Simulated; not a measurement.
A plane-wave DFT run (scalar-relativistic PAW potentials unless the input names others): input and command.

```yaml
crystal:
  lattice:
    - [2.680123285, 0.0, 0.0]
    - [0.0, 2.680123285, 0.0]
    - [0.0, 0.0, 3.610991338]
  atoms:
    - { symbol: Ni, position: [0.5, 0.5, 0.5], spin: 0.77 }
    - { symbol: Pt, position: [0.0, 0.0, 0.0], spin: 0.36 }
basis:
  ecutwfc: 420
kpoints:
  mp_grid: { grid: [16, 16, 12] }
hamiltonian:
  xc: pbesol
scf:
  max_iter: 75
output:
  forces: true
  eigenvalues: true
  stress: true
magnetization:
  spin_polarized: true
```

```bash
dft run input.yaml --threads 1 --pin off --max-ram 1331MiB --backend cpu --events-out ev --progress --plain --runs-dir out
```

Problem. What is wrong with this input?

Solution. The program refuses it, because of no occupation method (scf.occupations: {"method": "gaussian", "width": 0.1} → not typed). With the sound run's settings it is accepted.

Abridged log:
```
Error: YAML parse error: `scf.occupations.method` is required: fixed only where the cell keeps a band gap throughout the run, explicit beside scf.occupations.values (under evaluate: without them), else a smearing such as fermi_dirac (scf.occupations.width is optional; its entry in the input reference gives the default)
```